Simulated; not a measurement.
# Te2Pt (Moncheite) (P-3m1): a series of runs

The runs below take Te2Pt (Moncheite) through relaxation of cell and atoms, single point, with PBE+D3(BJ), PBE+D4, PBE.

Everything below comes from runs of the program. Logs are shortened: lines on timing, memory, paths and dates and some standing lists are left out, and cuts for length are marked.

### 1 Starting point

It takes space group P-3m1 (No. 164, trigonal). The conventional cell has a = 4.010 Å, b = 4.010 Å, c = 5.201 Å, α = 90.00°, β = 90.00°, γ = 120.00°. Pt (site symmetry -3m) has 6 Te at 2.66 Å as nearest neighbours. Te (site symmetry 3m) is surrounded by 3 Pt at 2.66 Å.

### 2 Relaxation of cell and atoms, PBE+D3(BJ)

input.yaml

```yaml
crystal:
  lattice:
    - [4.01, 0.0, 0.0]
    - [-2.005, 3.4727618692, 0.0]
    - [0.0, 0.0, 5.201]
  atoms:
    - { symbol: Pt, position: [0.0, 0.0, 0.0] }
    - { symbol: Te, position: [0.6666666667, 0.3333333333, 0.75] }
    - { symbol: Te, position: [0.3333333333, 0.6666666667, 0.25] }
hamiltonian:
  xc: pbe
  pseudopotentials: { kind: paw }
  dispersion: d3bj
kpoints:
  mp_grid: { grid: [8, 8, 5] }
scf:
  occupations: { method: fermi_dirac, width: 0.05 }
output:
  forces: true
  stress: true
relax:
  f_tol: 0.01
  max_steps: 40
  cell: { stress_tol: 0.05 }
```

Potentials or basis: built-in PAW.

Started as:

```bash
> dft run input.yaml --threads 2 --pin off --max-ram 5632MiB --backend cpu --events-out ev --progress --plain --runs-dir out
```

Log:

```text
Warning: RAYON_NUM_THREADS=2 ignored (pool sized by the plan → 2); use --threads N
Engine: dft, x86_64-unknown-linux-gnu
Pseudopotentials: kind: paw
Pseudopotential: Pt, paw, valence charge 18, recommended cutoff 420 eV (normal), Pt.paw
Pseudopotential: Te, paw, valence charge 16, recommended cutoff 420 eV (normal), Te.paw
Functional definition: PBE
  parameter kappa = 0.804
  parameter beta = 0.06672455060314922
  exchange = pbe_x(kappa = kappa, mu = beta*pi^2/3)
  correlation = pbe_c(beta = beta)
Crystal: 3 atoms, lattice volume = 72.428 Å³
Basis set: ecut = 420 eV, 1409 PW (Γ), exchange–correlation on 54×54×72 points (8 copies of the dense FFT grid, shifted against one another)
Bands: 30, of which v1, the nominal top of the filled ones, is band 25 counted from 1 (24 counted from 0)
Symmetry: 12 space group operations
Space group: P-3m1 (ITA 164), of the structure as read, at distance tolerance 4.2e-5 Å
k-points: 40 of 320
Non-local potential: Pt, projectors of the file, l = 0: 3, l = 1: 2, l = 2: 2, l = 3: 1
Non-local potential: Te, projectors of the file, l = 0: 2, l = 1: 2, l = 2: 2, l = 3: 2
PAW form: soft (Blöchl's): semilocal exchange-correlation on the pseudo side does not see the compensation charge
PAW one-centre angular grid: Pt, 590 points (default); XC on 64 Gauss nodes
PAW one-centre angular grid: Te, 590 points (default); XC on 64 Gauss nodes
Initial density: superposition of atomic densities (neutral atoms: chi_scale 0, normalization atom), corrected by the library's trained network
Initial wavefunctions: pseudopotential atomic-orbital guess
Functional: x = pbe(κ = 0.804, μ = 0.2195149727645171), c = pbe(β = 0.06672455060314922)
SCF iter   1: F=—  HF=-26485.646436 eV  |F-HF|=—  |Δ(HF+E_count)|=         —  Δρ=2.36e-3  dr2=4.77e-3  ethr=1.77e-3  ⟨swp⟩=6.5  Hψ=5257  notcnv=0
preconditioner: auto → LDOS  [metal: Δε(μ)=0.052 eV  Ē_g=9.182 eV  σ=0.050 eV  W_gap=0.24  n_scr=22 (ndim 8)  ℏωp=20.5 eV  f_vac=0.015  D(μ)=1.66/eV (n_scr^D=8)  β→1.0]
SCF iter   2: F=—  HF=-26485.647464 eV  |F-HF|=—  |Δ(HF+E_count)|=   1.03e-3  Δρ=1.84e-3  dr2=3.97e-3  ethr=9.54e-6  ⟨swp⟩=2.0  Hψ=2675  notcnv=0  defer=5
SCF iter   3: F=—  HF=-26485.646196 eV  |F-HF|=—  |Δ(HF+E_count)|=   1.27e-3  Δρ=3.08e-4  dr2=6.76e-5  ethr=7.94e-6  ⟨swp⟩=2.0  Hψ=2112  notcnv=0  defer=5
SCF iter   4: F=—  HF=-26485.646197 eV  |F-HF|=—  |Δ(HF+E_count)|=   1.39e-6  Δρ=4.79e-5  dr2=1.08e-6  ethr=1.35e-7  ⟨swp⟩=2.0  Hψ=2037  notcnv=0  defer=5
iter 5 did not close the SCF: its close was put off for the readings that it lacked (scf_convergence_deferred on its scf_iter line)
SCF iter   5: F=-26485.646200 eV  HF=-26485.646200 eV  |F-HF|=7.51e-8  |Δ(HF+E_count)|=   2.36e-6  Δρ=9.84e-6  dr2=4.37e-8  ethr=2.15e-9  ⟨swp⟩=3.0  Hψ=2185  notcnv=0  defer=5
SCF iter   6: F=-26485.646200 eV  HF=-26485.646200 eV  |F-HF|=5.68e-10  |Δ(HF+E_count)|=   8.76e-8  Δρ=2.18e-6  dr2=3.90e-9  ethr=8.74e-11  ⟨swp⟩=2.8  Hψ=4474  notcnv=0
SCF 1 converged in 6 iterations: F = -26485.646200 eV  dr2 = 3.90e-9
relax step   1: F+E_penalty+E_count = -26485.64619975 eV  Δ(F+E_penalty+E_count) = +0.000e0 eV  max|allowed force component| = 1.024e0 eV/Å  Δτ_max = 0.0000 Å  P = +4.869 GPa  Ω = 72.428 Å³  (6 SCF iters, dr2 threshold 1.00e-7 eV, accepted)
Crystal: 3 atoms, lattice volume = 74.240 Å³
Basis set: ecut = 420 eV, 1433 PW (Γ), exchange–correlation on 54×54×72 points (8 copies of the dense FFT grid, shifted against one another)
Initial density: handed on by an earlier stage of this run
Initial wavefunctions: those handed on with the density
iter 1 solved again at ethr=1.97e-4 eV; its pass at ethr=3.10e-3 eV (dr2=9.83e-2 eV) is discarded
SCF iter   1: F=—  HF=-26485.586786 eV  |F-HF|=—  |Δ(HF+E_count)|=         —  Δρ=1.17e-2  dr2=9.95e-2  ethr=1.97e-4  ⟨swp⟩=1.4  Hψ=6689  notcnv=0
preconditioner: auto → Kerker (q_TF=auto, 2.554 Å⁻¹)  [metal: Δε(μ)=0.042 eV  Ē_g=8.647 eV  σ=0.050 eV  W_gap=0.20  n_scr=22 (ndim 8)  ℏωp=20.2 eV  f_vac=0.007  D(μ)=1.58/eV (n_scr^D=8)]
SCF iter   2: F=—  HF=-26485.576086 eV  |F-HF|=—  |Δ(HF+E_count)|=   1.07e-2  Δρ=5.59e-3  dr2=1.33e-2  ethr=1.97e-4  ⟨swp⟩=2.0  Hψ=1565  notcnv=0
SCF iter   3: F=—  HF=-26485.576865 eV  |F-HF|=—  |Δ(HF+E_count)|=   7.79e-4  Δρ=2.85e-3  dr2=4.72e-3  ethr=2.67e-5  ⟨swp⟩=1.0  Hψ=1200  notcnv=0
SCF iter   4: F=—  HF=-26485.576998 eV  |F-HF|=—  |Δ(HF+E_count)|=   1.33e-4  Δρ=5.23e-4  dr2=3.10e-4  ethr=9.44e-6  ⟨swp⟩=2.2  Hψ=1547  notcnv=0
SCF iter   5: F=—  HF=-26485.577054 eV  |F-HF|=—  |Δ(HF+E_count)|=   5.57e-5  Δρ=1.48e-4  dr2=2.40e-5  ethr=6.20e-7  ⟨swp⟩=2.0  Hψ=1586  notcnv=0
SCF iter   6: F=—  HF=-26485.577085 eV  |F-HF|=—  |Δ(HF+E_count)|=   3.13e-5  Δρ=5.92e-5  dr2=3.74e-6  ethr=4.80e-8  ⟨swp⟩=2.8  Hψ=2097  notcnv=0
SCF iter   7: F=—  HF=-26485.577087 eV  |F-HF|=—  |Δ(HF+E_count)|=   1.95e-6  Δρ=1.93e-5  dr2=6.56e-7  ethr=7.48e-9  ⟨swp⟩=2.0  Hψ=2019  notcnv=0
SCF iter   8: F=-26485.577087 eV  HF=-26485.577087 eV  |F-HF|=5.69e-9  |Δ(HF+E_count)|=   5.22e-8  Δρ=5.75e-6  dr2=4.64e-8  ethr=6.00e-10  ⟨swp⟩=4.9  Hψ=3888  notcnv=0
SCF 2 converged in 8 iterations: F = -26485.577087 eV  dr2 = 4.64e-8
relax step   2: F+E_penalty+E_count = -26485.57708686 eV  Δ(F+E_penalty+E_count) = +6.911e-2 eV  max|allowed force component| = 1.195e0 eV/Å  Δτ_max = 0.1946 Å  P = -4.997 GPa  Ω = 74.240 Å³  energy of the carried Pulay correction = -4.858e-4 eV  (8 SCF iters, dr2 threshold 3.00e-7 eV, rejected (line search))
Crystal: 3 atoms, lattice volume = 72.897 Å³
iter 1 solved again at ethr=7.00e-5 eV; its pass at ethr=3.10e-3 eV (dr2=3.50e-2 eV) is discarded
SCF iter   1: F=—  HF=-26485.744704 eV  |F-HF|=—  |Δ(HF+E_count)|=         —  Δρ=6.87e-3  dr2=3.56e-2  ethr=7.00e-5  ⟨swp⟩=1.2  Hψ=6811  notcnv=0
preconditioner: auto → Kerker (q_TF=auto, 2.562 Å⁻¹)  [metal: Δε(μ)=0.047 eV  Ē_g=8.899 eV  σ=0.050 eV  W_gap=0.23  n_scr=22 (ndim 8)  ℏωp=20.4 eV  f_vac=0.009  D(μ)=1.80/eV (n_scr^D=8)]
SCF iter   2: F=—  HF=-26485.739901 eV  |F-HF|=—  |Δ(HF+E_count)|=   4.80e-3  Δρ=3.00e-3  dr2=3.73e-3  ethr=7.00e-5  ⟨swp⟩=2.0  Hψ=1509  notcnv=0
SCF iter   3: F=—  HF=-26485.739899 eV  |F-HF|=—  |Δ(HF+E_count)|=   1.79e-6  Δρ=1.53e-3  dr2=1.29e-3  ethr=7.45e-6  ⟨swp⟩=1.2  Hψ=1209  notcnv=0
SCF iter   4: F=—  HF=-26485.739856 eV  |F-HF|=—  |Δ(HF+E_count)|=   4.36e-5  Δρ=2.59e-4  dr2=6.53e-5  ethr=2.57e-6  ⟨swp⟩=2.0  Hψ=1536  notcnv=0
SCF iter   5: F=—  HF=-26485.739880 eV  |F-HF|=—  |Δ(HF+E_count)|=   2.47e-5  Δρ=7.76e-5  dr2=6.95e-6  ethr=1.31e-7  ⟨swp⟩=2.3  Hψ=1791  notcnv=0
SCF iter   6: F=—  HF=-26485.739893 eV  |F-HF|=—  |Δ(HF+E_count)|=   1.27e-5  Δρ=3.35e-5  dr2=1.34e-6  ethr=1.39e-8  ⟨swp⟩=2.6  Hψ=2106  notcnv=0
SCF iter   7: F=—  HF=-26485.739892 eV  |F-HF|=—  |Δ(HF+E_count)|=   7.50e-7  Δρ=9.83e-6  dr2=1.56e-7  ethr=2.69e-9  ⟨swp⟩=3.0  Hψ=2191  notcnv=0
SCF iter   8: F=—  HF=-26485.739892 eV  |F-HF|=—  |Δ(HF+E_count)|=   2.66e-8  Δρ=3.57e-6  dr2=2.02e-8  ethr=3.12e-10  ⟨swp⟩=2.0  Hψ=1598  notcnv=0
SCF iter   9: F=—  HF=-26485.739892 eV  |F-HF|=—  |Δ(HF+E_count)|=   7.21e-9  Δρ=1.43e-6  dr2=1.99e-9  ethr=4.03e-11  ⟨swp⟩=2.0  Hψ=1623  notcnv=0
SCF iter  10: F=—  HF=-26485.739892 eV  |F-HF|=—  |Δ(HF+E_count)|=   1.55e-9  Δρ=7.03e-7  dr2=4.54e-10  ethr=3.97e-12  ⟨swp⟩=2.0  Hψ=2042  notcnv=0
SCF iter  11: F=-26485.739892 eV  HF=-26485.739892 eV  |F-HF|=0.00e0  |Δ(HF+E_count)|=  2.40e-10  Δρ=2.00e-7  dr2=3.00e-11  ethr=1.00e-12  ⟨swp⟩=4.8  Hψ=6330  notcnv=0
SCF 3 converged in 11 iterations: F = -26485.739892 eV  dr2 = 3.00e-11
relax step   3: F+E_penalty+E_count = -26485.73989235 eV  Δ(F+E_penalty+E_count) = -9.369e-2 eV  max|allowed force component| = 1.107e-1 eV/Å  Δτ_max = 0.0943 Å  P = -0.607 GPa  Ω = 72.897 Å³  energy of the carried Pulay correction = -1.269e-4 eV  (11 SCF iters, accepted)
Crystal: 3 atoms, lattice volume = 72.561 Å³
iter 1 solved again at ethr=5.41e-7 eV; its pass at ethr=3.10e-3 eV (dr2=2.70e-4 eV) is discarded
SCF iter   1: F=—  HF=-26485.741738 eV  |F-HF|=—  |Δ(HF+E_count)|=         —  Δρ=5.79e-4  dr2=2.77e-4  ethr=5.41e-7  ⟨swp⟩=3.0  Hψ=6306  notcnv=0
preconditioner: auto → Kerker (q_TF=auto, 2.564 Å⁻¹)  [metal: Δε(μ)=0.021 eV  Ē_g=8.951 eV  σ=0.050 eV  W_gap=0.10  n_scr=22 (ndim 8)  ℏωp=20.4 eV  f_vac=0.008  D(μ)=1.93/eV (n_scr^D=20)]
SCF iter   2: F=—  HF=-26485.741724 eV  |F-HF|=—  |Δ(HF+E_count)|=   1.38e-5  Δρ=2.73e-4  dr2=3.48e-5  ethr=5.41e-7  ⟨swp⟩=2.0  Hψ=1326  notcnv=0
SCF iter   3: F=—  HF=-26485.741725 eV  |F-HF|=—  |Δ(HF+E_count)|=   5.39e-7  Δρ=1.30e-4  dr2=1.33e-5  ethr=6.97e-8  ⟨swp⟩=1.3  Hψ=1213  notcnv=0
SCF iter   4: F=—  HF=-26485.741724 eV  |F-HF|=—  |Δ(HF+E_count)|=   8.24e-7  Δρ=2.75e-5  dr2=1.26e-6  ethr=2.67e-8  ⟨swp⟩=2.0  Hψ=1520  notcnv=0
SCF iter   5: F=-26485.741724 eV  HF=-26485.741724 eV  |F-HF|=2.86e-8  |Δ(HF+E_count)|=   3.37e-9  Δρ=9.84e-6  dr2=1.26e-7  ethr=6.00e-10  ⟨swp⟩=5.0  Hψ=4279  notcnv=0
SCF 4 converged in 5 iterations: F = -26485.741724 eV  dr2 = 1.26e-7
relax step   4: F+E_penalty+E_count = -26485.74172403 eV  Δ(F+E_penalty+E_count) = -1.832e-3 eV  max|allowed force component| = 1.867e-2 eV/Å  Δτ_max = 0.0050 Å  P = -0.046 GPa  Ω = 72.561 Å³  energy of the carried Pulay correction = -3.619e-5 eV  (5 SCF iters, dr2 threshold 3.00e-7 eV, accepted)
Crystal: 3 atoms, lattice volume = 72.562 Å³
iter 1 solved again at ethr=1.81e-8 eV; its pass at ethr=3.10e-3 eV (dr2=9.06e-6 eV) is discarded
SCF iter   1: F=—  HF=-26485.741771 eV  |F-HF|=—  |Δ(HF+E_count)|=         —  Δρ=1.40e-4  dr2=8.01e-6  ethr=1.81e-8  ⟨swp⟩=3.0  Hψ=6300  notcnv=0
preconditioner: auto → Kerker (q_TF=auto, 2.564 Å⁻¹)  [metal: Δε(μ)=0.018 eV  Ē_g=8.956 eV  σ=0.050 eV  W_gap=0.09  n_scr=22 (ndim 8)  ℏωp=20.4 eV  f_vac=0.008  D(μ)=1.95/eV (n_scr^D=20)]
SCF iter   2: F=—  HF=-26485.741789 eV  |F-HF|=—  |Δ(HF+E_count)|=   1.75e-5  Δρ=7.72e-5  dr2=2.91e-6  ethr=1.60e-8  ⟨swp⟩=1.0  Hψ=1200  notcnv=0
SCF iter   3: F=—  HF=-26485.741789 eV  |F-HF|=—  |Δ(HF+E_count)|=   3.22e-8  Δρ=2.30e-5  dr2=8.24e-7  ethr=5.83e-9  ⟨swp⟩=1.5  Hψ=1313  notcnv=0
SCF iter   4: F=—  HF=-26485.741789 eV  |F-HF|=—  |Δ(HF+E_count)|=   5.00e-8  Δρ=9.31e-6  dr2=1.48e-7  ethr=1.65e-9  ⟨swp⟩=2.0  Hψ=1313  notcnv=0
SCF iter   5: F=-26485.741789 eV  HF=-26485.741789 eV  |F-HF|=1.51e-9  |Δ(HF+E_count)|=   9.88e-9  Δρ=3.01e-6  dr2=1.01e-8  ethr=7.84e-11  ⟨swp⟩=3.0  Hψ=4358  notcnv=0
SCF 5 converged in 5 iterations: F = -26485.741789 eV  dr2 = 1.01e-8
relax step   5: F+E_penalty+E_count = -26485.74178856 eV  Δ(F+E_penalty+E_count) = -6.453e-5 eV  max|allowed force component| = 2.562e-3 eV/Å  Δτ_max = 0.0020 Å  P = -0.005 GPa  Ω = 72.562 Å³  energy of the carried Pulay correction = -3.644e-5 eV  (5 SCF iters, dr2 threshold 3.92e-8 eV, accepted)
Basis set: ecut = 420 eV, 1409 PW (Γ), exchange–correlation on 60×60×72 points (8 copies of the dense FFT grid, shifted against one another)
Initial wavefunctions: pseudopotential atomic-orbital guess (no wavefunctions were taken with the density)
iter 1 solved again at ethr=8.13e-8 eV; its pass at ethr=3.10e-3 eV (dr2=4.06e-5 eV) is discarded
SCF iter   1: F=—  HF=-26485.741593 eV  |F-HF|=—  |Δ(HF+E_count)|=         —  Δρ=1.67e-4  dr2=5.06e-7  ethr=8.13e-8  ⟨swp⟩=4.0  Hψ=8298  notcnv=0
SCF iter   2: F=—  HF=-26485.741763 eV  |F-HF|=—  |Δ(HF+E_count)|=   1.70e-4  Δρ=8.48e-5  dr2=1.32e-7  ethr=1.01e-9  ⟨swp⟩=2.4  Hψ=2087  notcnv=0
SCF iter   3: F=—  HF=-26485.741819 eV  |F-HF|=—  |Δ(HF+E_count)|=   5.63e-5  Δρ=1.59e-6  dr2=2.40e-9  ethr=2.64e-10  ⟨swp⟩=2.0  Hψ=1522  notcnv=0
SCF iter   4: F=—  HF=-26485.741819 eV  |F-HF|=—  |Δ(HF+E_count)|=   4.22e-9  Δρ=9.12e-7  dr2=9.98e-10  ethr=4.81e-12  ⟨swp⟩=2.0  Hψ=1650  notcnv=0
SCF iter   5: F=—  HF=-26485.741819 eV  |F-HF|=—  |Δ(HF+E_count)|=  1.09e-10  Δρ=3.63e-7  dr2=2.22e-10  ethr=2.00e-12  ⟨swp⟩=2.0  Hψ=1513  notcnv=0
SCF iter   6: F=-26485.741819 eV  HF=-26485.741819 eV  |F-HF|=1.46e-11  |Δ(HF+E_count)|=  1.31e-10  Δρ=1.03e-7  dr2=1.17e-11  ethr=1.00e-12  ⟨swp⟩=5.1  Hψ=5691  notcnv=0
SCF 6 converged in 6 iterations: F = -26485.741819 eV  dr2 = 1.17e-11
relax step   6: F+E_penalty+E_count = -26485.74181928 eV  Δ(F+E_penalty+E_count) = -3.072e-5 eV  max|allowed force component| = 2.502e-3 eV/Å  Δτ_max = 0.0000 Å  P = -0.006 GPa  Ω = 72.562 Å³  stress off target by 1.21e-2 GPa  SCF on the basis re-selected at this cell (its energy is not comparable with the rows above)  (6 SCF iters)
basis re-selected at this cell: Δ(F+E_penalty+E_count) = -3.072e-5 eV, ΔP = -0.001 GPa vs the last step (what re-selecting the basis moved, of the pressure what is left beyond the Pulay correction that the steps carried, after the strain that the cell walked since its last selection, with what the two solves' SCF thresholds leave and, on support functions, any second-order correction that the steps lacked; it is no measure of the basis error at this ecutwfc). The dense FFT grid was sized anew with the basis: this SCF ran on 30×30×36 points, the steps before it on 27×27×36, so part of this shift can come from that change (see relax.cell in the input reference). This SCF's stress stands 1.21e-2 GPa from its target on what of the cell is left free (relax.cell.stress_tol is 5.00e-2 GPa) and its largest allowed force component is 2.50e-3 eV/Å (relax.f_tol is 1.00e-2 eV/Å): within both
SCF converged after 6 iterations
Free energy (F): -26485.741819 eV
Harris-Foulkes:  -26485.741819 eV  (|F-HF|=1.46e-11)
Internal energy: -26485.726517 eV  (E = F + TS)
E sigma→0 (E₀):  -26485.734168 eV
Entropy (-TS):   -0.015302 eV (-5.101 meV/atom)
Fermi energy:    14.029982 eV
--- Per-component energies (eV) ---
  E_band       = -687.405138
  E_kinetic    = 1001.601654
  E_local      = -4352.776139  (includes V_loc(G=0)·N_el)
  E_nonlocal   = -421.343653
  E_hartree    = 2323.989149
  E_xc         = -511.967921
  E_vxc        = -513.347373  (∫ρ·V_xc dr)
  E_paw        = -18779.307133  (= ΣΔE_a)
  E_vpaw       = -1049.517864  (= ΣTr[D̂ρ^β])
  E_aug_tail   = -0.000122  (compensation charges beyond the density's cutoff)
  E_ewald      = -5744.226989
  E_disp       = -1.695364  (pairwise vdW)
  E_smearing   = -0.015302  (= −TS)
  E_closure    = 0.000000  (closes the sum)
  Σ components = -26485.741819   (vs F -26485.741819, Δ=0.00e0)
--- Forces (eV/Å), atoms counted from 1 ---
  atom   1  Pt     0.00000000     0.00000000     0.00000000
  atom   2  Te    -0.00000000    -0.00000000    -0.00250169
  atom   3  Te     0.00000000     0.00000000     0.00250169
  max |Σ_I F_I| component: 1.01e-18 eV/Å
--- Stress (GPa, compression-positive) ---
       -0.003613      -0.000000       0.000000
        0.000000      -0.003613       0.000000
        0.000000       0.000000      -0.012077
  P = ⅓ Tr σ = -0.0064 GPa (-0.064 kbar)
--- Relaxed structure (5 steps of the walk, 4 accepted, 1 SCFs on fresh bases) ---
  F+E_penalty+E_count = -26485.74181928 eV   max|allowed force component| = 2.502e-3 eV/Å   (the final SCF, on the basis selected at the relaxed cell)
  cell:  # Å, volume = 72.5624 Å³
    - [4.051167877945496, 2.964395172438994e-33, 3.458461034512159e-33]
    - [-2.025583938972748, 3.5084142972962957, -1.0456395783178312e-18]
    - [9.612106790399651e-34, -1.5660075904089881e-18, 5.105288927130287]
  atoms:
    - { symbol: Pt, position: [4.2529686389816137e-35, 3.4300296239771784e-37, 9.172254487475908e-19] }
    - { symbol: Te, position: [0.6666666666666666, 0.33333333333333326, 0.7331974577755379] }
    - { symbol: Te, position: [0.33333333333333326, 0.6666666666666665, 0.2668025422244621] }
```

Run time: 6.7 s. Hardware: 2 threads of Intel Xeon 6975P-C (Granite Rapids), shared host; peak memory 0.48 GiB.

What came out:

```
Free energy                            : -26485.7418 eV
Relaxed volume                         : 24.19 Å³/atom
Relaxed cell                           : a = 4.051 Å, b = 4.051 Å, c = 5.105 Å, α = 90.00°, β = 90.00°, γ = 120.00°
Space group after relaxing (to 0.05 Å) : P-3m1 (No. 164)
Energy gained by relaxing              : 31.9 meV/atom
Ionic steps                            : 5
Pressure after relaxing                : 0.0 GPa
```

Forces on the atoms (eV/Å):
```
Pt   0.000  0.000  0.000
Te   0.000  0.000 -0.003
Te   0.000  0.000  0.003
```

The path:
| step | energy change (eV) | largest force (eV/Å) | volume (Å³) |
| --- | --- | --- | --- |
| 1 | 0.0000 | 1.0237 | 72.43 |
| 2 | -0.0937 | 0.1107 | 72.90 |
| 3 | -0.0955 | 0.0187 | 72.56 |
| 4 | -0.0956 | 0.0026 | 72.56 |
| 5 | -0.0956 | 0.0025 | 72.56 |

Final structure:
```yaml
crystal:
  lattice:
    - [4.05117, 0.00000, 0.00000]
    - [-2.02558, 3.50841, 0.00000]
    - [0.00000, 0.00000, 5.10529]
  atoms:
    - { symbol: Pt, position: [0.00000, 0.00000, 0.00000] }
    - { symbol: Te, position: [0.66667, 0.33333, 0.73320] }
    - { symbol: Te, position: [0.33333, 0.66667, 0.26680] }
```

Caveat: the plane-wave basis is chosen anew once the cell has moved, so the energies of steps on either side of that aren't comparable. The run has no spin-orbit coupling, so splittings on Pt, Te are missing.

### 3 Relaxation of cell and atoms, PBE+D4

input.yaml, as its differences from that of step 2:

```diff
@@ -12,3 +12,3 @@
   pseudopotentials: { kind: paw }
-  dispersion: d3bj
+  dispersion: d4
 kpoints:
@@ -20,2 +20,6 @@
   stress: true
+  write_density: true
+  write_potential: true
+  elf: true
+  volumetric_format: npy
 relax:
```

Potentials or basis: built-in PAW.

Started as:

```bash
> dft run input.yaml --threads 2 --pin off --max-ram 5632MiB --backend cpu --events-out ev --progress --plain --runs-dir out
```

Wall time 7.4 s (2 threads of Intel Xeon 6975P-C (Granite Rapids), shared host); peak memory 0.48 GiB.

It converged, with:

| Quantity | Value |
| --- | --- |
| Free energy | -26485.8477 eV |
| Relaxed volume | 24.18 Å³/atom |
| Relaxed cell | a = 4.050 Å, b = 4.050 Å, c = 5.106 Å, α = 90.00°, β = 90.00°, γ = 120.00° |
| Space group after relaxing (to 0.05 Å) | P-3m1 (No. 164) |
| Energy gained by relaxing | 32.3 meV/atom |
| Ionic steps | 5 |
| Pressure after relaxing | 0.0 GPa |
| Largest force after relaxing | 0.005 eV/Å |
| Band gap on the k mesh | none (metal or under the smearing width) |

Forces in eV/Å, atoms in the order of the input:
```
Pt   0.000  0.000  0.000
Te   0.000  0.000  0.005
Te   0.000  0.000 -0.005
```

The path:
```tsv
step	energy change (eV)	largest force (eV/Å)	volume (Å³)
1	0.0000	1.0307	72.43
2	-0.0950	0.1081	72.94
3	-0.0969	0.0193	72.56
4	-0.0970	0.0051	72.54
5	-0.0970	0.0051	72.54
```

Final structure:
```cif
data_structure
_symmetry_space_group_name_H-M 'P 1'
_symmetry_Int_Tables_number 1
_cell_length_a 4.0503
_cell_length_b 4.0503
_cell_length_c 5.1062
_cell_angle_alpha 90.000
_cell_angle_beta 90.000
_cell_angle_gamma 120.000
_cell_volume 72.54
loop_
_atom_site_label
_atom_site_type_symbol
_atom_site_fract_x
_atom_site_fract_y
_atom_site_fract_z
_atom_site_occupancy
Pt1 Pt 0.00000 0.00000 0.00000 1
Te1 Te 0.66667 0.33333 0.73289 1
Te2 Te 0.33333 0.66667 0.26711 1
```

Levels at points of the mesh, in eV from the Fermi level:
```csv
k point,band 23,band 24,band 25,band 26,band 27,band 28
"(0.00, 0.00, 0.00)",-0.53,-0.53,0.73,0.73,1.54,2.59
"(0.00, -0.50, 0.00)",-3.38,-3.30,-2.92,0.04,2.60,3.95
```

Caveat: the plane-wave basis is chosen anew once the cell has moved, so the energies of steps on either side of that aren't comparable; pairwise dispersion overbinds metals, which lowers pressure and volume. The run has no spin-orbit coupling, so splittings on Pt, Te are missing.

[end of part 1 of 2]
